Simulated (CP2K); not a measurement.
## SiC (Moissanite 3C) under changes of volume

One of the cells (10.346 Å³/atom); the others are scaled copies at fixed shape and fractional positions:

```
Si C
1.0
     3.08157    0.00000    0.00000
     1.54079    2.66872    0.00000
     1.54079    0.88957    2.51609
Si C
1 1
Direct
  0.00000 0.00000 0.00000
  0.75000 0.75000 0.75000
```

```yaml
Program: CP2K 2026.2
Functional: LDA
Potentials_or_basis: GTH_POTENTIALS Si GTH-PADE-q4, C GTH-PADE-q4; TZVP-MOLOPT-PBE-GTH basis
Density_cutoff: 6123 eV
k_mesh: 10 × 10 × 10
Occupations: fermi-dirac, width 0.1 eV
Spin: no spin polarisation
```

| volume (Å³/atom) | energy over the lowest point (meV/atom) | pressure (GPa) | gap on the mesh (eV) |
| --- | --- | --- | --- |
| 9.725 | ? | ? | ? |
| 9.932 | 1.67 | 3.7 | 1.48 |
| 10.139 | 0.00 | -1.1 | 1.50 |
| 10.346 | 4.20 | -5.4 | 1.52 |
| 10.553 | 13.73 | -9.3 | 1.54 |
| 10.760 | 28.08 | -12.9 | 1.55 |
| 10.967 | 46.82 | -16.1 | 1.57 |

Q: What does the run at 9.725 Å³/atom give?

A: Energy over the lowest point 9.84 meV/atom; pressure 9.0 GPa; gap on the mesh 1.46 eV.

Worked out: A Birch-Murnaghan fit of order 3 (a polynomial in V^(-2/3)) to the other rows has its minimum at 10.09 Å³/atom with B0 = V·E''(V) = 226 GPa and B' = 3.8. It gives 9.82 meV/atom at 9.725 Å³/atom, against the run's 9.84, and -dE/dV = 9.0 GPa, against 9.0. A straight line through the other rows of the gap, of slope 0.894 eV per unit of ln V, extrapolates to 1.46 eV, against the run's 1.46.

Energies are extrapolated to zero smearing.

Caveats: the basis of atomic orbitals isn't converged, which shifts pressures, moduli and gaps.

A mesh can miss the band edges.

Cost: 7 timed runs behind this (LDA single point; inputs of 2 atoms) took 34 to 49 s of wall time each (median 36 s), on one thread of Arm Neoverse V2. Launch command: `OMP_NUM_THREADS=1 cp2k.psmp -i sic_eos.inp -o sic_eos.out`. The hosts were shared with other jobs.
